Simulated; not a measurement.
**LaRu3Si2 (P6/mmm, relaxed from a LaSi2Ru3-type start): a single-point run**

The task is a single-point run on LaRu3Si2 (P6/mmm, relaxed from a LaSi2Ru3-type start). The structure is shown as the input types it.

Computed with an electronic-structure code (Kohn-Sham DFT, with the functional, basis and potentials that each input names (as first typed), unless a step's input says otherwise).

## (1) The structure to begin with

Symmetry: P6/mmm, No. 191, hexagonal system. Conventional cell: a = 5.945 Å, b = 5.945 Å, c = 3.270 Å, α = 90.00°, β = 90.00°, γ = 120.00°. Around La (site symmetry 6/mmm) lie 2 La at 3.27 Å and 12 Ru at 3.39 Å and 6 Si at 3.43 Å. Si (site symmetry -6m2) is surrounded by 6 Ru at 2.37 Å and 3 La at 3.43 Å. Around Ru (site symmetry mmm) lie 4 Si at 2.37 Å.

As a file:

```cif
data_structure
_symmetry_space_group_name_H-M 'P6/mmm'
_symmetry_Int_Tables_number 191
_cell_length_a 5.9452
_cell_length_b 5.9452
_cell_length_c 3.2697
_cell_angle_alpha 90.000
_cell_angle_beta 90.000
_cell_angle_gamma 120.000
_cell_volume 100.09
loop_
_atom_site_label
_atom_site_type_symbol
_atom_site_symmetry_multiplicity
_atom_site_Wyckoff_symbol
_atom_site_fract_x
_atom_site_fract_y
_atom_site_fract_z
_atom_site_occupancy
La1 La 1 a 0.00000 0.00000 0.00000 1
Si1 Si 2 c 0.33333 0.66667 0.00000 1
Ru1 Ru 3 g 0.50000 0.00000 0.50000 1
```

## (2) Running it

File input.yaml:

```yaml
crystal:
  lattice:
    - [5.945193972788, 1.077348124731e-10, 0.0]
    - [-2.972596986487, 5.148689010807, 0.0]
    - [0.0, 0.0, 6.5394593829]
  atoms:
    - { symbol: La, position: [0.0, 0.0, 0.0] }
    - { symbol: La, position: [0.0, 0.0, 0.5] }
    - { symbol: Si, position: [0.3333333333333, 0.6666666666667, 0.0] }
    - { symbol: Si, position: [0.6666666666667, 0.3333333333333, 0.5] }
    - { symbol: Si, position: [0.6666666666667, 0.3333333333333, 0.0] }
    - { symbol: Si, position: [0.3333333333333, 0.6666666666667, 0.5] }
    - { symbol: Ru, position: [0.5, 1.0, 0.25] }
    - { symbol: Ru, position: [0.5, 0.5, 0.75] }
    - { symbol: Ru, position: [0.0, 0.5, 0.25] }
    - { symbol: Ru, position: [0.5, 0.0, 0.75] }
    - { symbol: Ru, position: [0.5, 0.5, 0.25] }
    - { symbol: Ru, position: [1.0, 0.5, 0.75] }
basis:
  ecutwfc: 500
  ecutrho_ratio: 4
kpoints:
  mp_grid: { grid: [6, 6, 4] }
hamiltonian:
  xc: r2scan
  hubbard: { sites: [{ species: La, l: f, u_eff: 40.0 }] }
scf:
  occupations: { method: gaussian, width: 0.05 }
  max_iter: 60
output:
  forces: true
  stress: true
```

Command:

```bash
dft run input.yaml --threads 4 --pin off --max-ram 8192MiB --backend cpu --events-out ev --progress --plain --runs-dir out
```

Q: Will this input give a usable result? If not, why, and what should change?

The run converged and reported no error, with warnings (filled band counts differ across k points). That alone doesn't make the input a sound one.

Look at the input: hamiltonian.hubbard.sites is [{species: La, l: f, u_eff: 40.0}]. The U is far outside the few eV that correlated shells need; it reshapes the shell's occupations.

To check: delete hamiltonian.hubbard.sites.

Of two timed runs behind this (inputs of 12 atoms), the shorter took 12 s of wall time and the longer 44 s, on 4 threads of Intel Xeon 6975P-C (Granite Rapids). Among them: r2SCAN single point, 44 s. The hosts were shared with other jobs. The program was a development build.
